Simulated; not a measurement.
**Gd on a Si site in SiC, calculated**

Computed with a plane-wave PAW code (scalar-relativistic, PAW set soft_2): PBEsol, collinear spin, 420 eV cutoff, k-mesh 2×2×2 shifted by half a step.

The relaxed host crystal (Kohn–Sham gap 1.24 eV over the whole zone):

```cif
data_structure
_symmetry_space_group_name_H-M 'P 1'
_symmetry_Int_Tables_number 1
_cell_length_a 3.0807
_cell_length_b 3.0807
_cell_length_c 3.0807
_cell_angle_alpha 60.000
_cell_angle_beta 60.000
_cell_angle_gamma 60.000
_cell_volume 20.67
loop_
_atom_site_label
_atom_site_type_symbol
_atom_site_fract_x
_atom_site_fract_y
_atom_site_fract_z
_atom_site_occupancy
Si1 Si 0.25000 0.25000 0.25000 1
C1 C 0.00000 0.00000 0.00000 1
```

Supercell of 32 atoms, rows of the matrix [[1,-3,1],[1,1,1],[-3,1,1]] times the cell vectors; Gd on a Si site at (0.250, 0.250, 0.250) in fractions of the cell above. Atoms are relaxed at the host's cell; charged cells sit in a uniform background.

The defect was relaxed in the charges 0, -1. Distances from the Gd atom (Å), by shell of the perfect crystal:

| shell | perfect crystal | state A | state B |
| --- | --- | --- | --- |
| 4 C | 1.89 | 2.20 | 2.21 |

| state | moment of the cell (μB) | moment on Gd (μB) | 4f electrons on Gd | gap of the cell on the mesh (eV) | carriers |
| --- | --- | --- | --- | --- | --- |
| A | 7.00 | 6.70 | 7.1 | 1.66 | none in the bands |
| B | 8.00 | 6.77 | 7.1 | 0.00 | in a band of the host or near its edge |

On this mesh the host's own supercell has a gap of 2.58 eV.

Problem. Which state has which charge?

Solution. A has charge -1; B has charge 0.

The moment on Gd matches Gd3+ (4f7) at charge -1. At charge 0 the moment on Gd stays as at -1, so the hole isn't in its 4f shell. At charge 0 a carrier lies in a band of the host or at its edge (levels aligned by the semicore states), so it isn't shown to be bound to the defect (semilocal functionals spread carriers too far and can miss a bound one), and no level is taken from that state.

No formation energy is given, since the neutral cell holds a carrier in a band.

Caveats: Gd without a U keeps its half-filled shell, but its 4f levels lie too near the Fermi level; open f or d shells may hold a state above the lowest; semilocal functionals make gaps too small, which shifts levels too; small supercell, so energies and levels can be off by tenths of an eV; the atoms kept the symmetry of the start, so a distorted state could lie lower.

Cost: 6 of the runs behind this took 1.5 to 36 s of wall time each (median 4 s), on 8 threads of Arm Neoverse N1. Of these: PBEsol cell relaxation (2 atoms), 1.7 s; PBEsol single point (32 atoms), 2.8 s; PBEsol phonon run, 5.1 s; PBEsol relaxation (2 runs, 32 atoms), 27 to 36 s each. Launch command: `dft run input.yaml --threads 8 --pin off --max-ram 16384MiB --backend cpu --events-out ev --progress --plain --runs-dir out`. This isn't a like-for-like benchmark. The machines were shared, so the times are rough. The program was a development build.
